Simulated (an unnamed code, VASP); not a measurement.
**Al2Cu, level by level in two programs**

```
Cu Al
1.0
    -2.03034    2.03034    2.85109
     2.03034   -2.03034    2.85109
     2.03034    2.03034   -2.85109
Cu Al
1 2
Direct
  0.50000 0.50000 0.00000
  0.25000 0.75000 0.50000
  0.75000 0.25000 0.50000
```

The cell comes from a database or a generator and needn't be the stable form of this composition.

Single points on this cell with VASP 6.6.1 and the unnamed code. Each row is one pair of runs. Alike in all rows: spin: off; k mesh: 9 × 9 × 9; smearing: fermi-dirac, width 0.05 eV.

```tsv
level	VASP's potentials, cutoff	unnamed code's potentials, cutoff	gap on the k mesh at the Fermi level (eV), VASP	gap on the k mesh at the Fermi level (eV), the unnamed code	pressure (GPa), VASP	pressure (GPa), the unnamed code	largest component of the traceless stress (GPa), VASP	largest component of the traceless stress (GPa), the unnamed code
PBE	VASP PAW PBE potentials, release 64 (Cu, Al), 520 eV	unnamed-code PAW, 420 eV	none	none	3.1	2.9	0.09	0.10
LDA	VASP PAW LDA potentials, release 64 (Cu, Al), 520 eV	unnamed-code PAW, 420 eV	none	none	-2.9	-3.2	0.11	0.12
r2SCAN	VASP PAW PBE potentials, release 64 (Cu, Al), 520 eV	unnamed-code PAW, 500 eV	none	none	0.2	0.3	0.11	0.12
```

Pressure (GPa): the two programs differ by at most 0.29; largest component of the traceless stress (GPa): the two programs differ by at most 0.015.

A gap of «none» marks a metal or a gap that the smearing closes.

Caveats: the PAW data sets were made with another functional, which shifts forces and pressure a little (VASP); the PAW data sets come from PBE, with cores solved anew for the run's functional, which leaves a small shift of forces and pressure (unnamed code).

Wall times: PBE single point in the unnamed code, 1.5 s on 2 threads; LDA single point in the unnamed code, 2.5 s on 2 threads; r2SCAN single point in the unnamed code, 6.8 s on 2 threads. They ran on various Arm Neoverse and Intel Xeon processors. The hosts were shared with other jobs. The unnamed code was a development build.
